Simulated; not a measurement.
Relax this structure to zero stress and force, keeping its symmetry:

```
Y Si Ir
1.0
     4.13292    0.00000    0.00000
     0.00000    4.13292    0.00000
     0.00000    0.00000    9.84654
Y Si Ir
2 4 4
Direct
  0.50000 0.00000 0.25458
  0.00000 0.50000 0.74542
  0.00000 0.00000 0.50000
  0.50000 0.50000 0.50000
  0.50000 0.00000 0.86904
  0.00000 0.50000 0.13096
  0.00000 0.00000 0.00000
  0.50000 0.50000 0.00000
  0.50000 0.00000 0.62812
  0.00000 0.50000 0.37188
```

These are results of DFT PBE+D3(BJ), scalar-relativistic, plane waves, PAW, not measurements.

Settings: cutoff 420 eV, Γ-centred mesh 10×10×4 on the computed 10-atom cell, Gaussian smearing of 0.10 eV; no spin polarisation.

**Question.** What does it relax to?

**Answer.** The volume goes down by 0.47 Å³/atom to 16.35 Å³/atom, and the energy falls by 7.6 meV/atom. Final structure:
```
Y Si Ir
1.0
     4.09161    0.00000    0.00000
     0.00000    4.09161    0.00000
     0.00000    0.00000    9.76828
Y Si Ir
2 4 4
Direct
  0.50000 0.00000 0.25425
  0.00000 0.50000 0.74575
  0.00000 0.00000 0.50000
  0.50000 0.50000 0.50000
  0.50000 0.00000 0.86865
  0.00000 0.50000 0.13135
  0.00000 0.00000 0.00000
  0.50000 0.50000 0.00000
  0.50000 0.00000 0.62876
  0.00000 0.50000 0.37124
```

Spin–orbit coupling is left out, which can shift energies with elements as heavy as these.

Cost: 1 run of about 5.2 core-minutes, on Arm Neoverse V1 (shared hosts).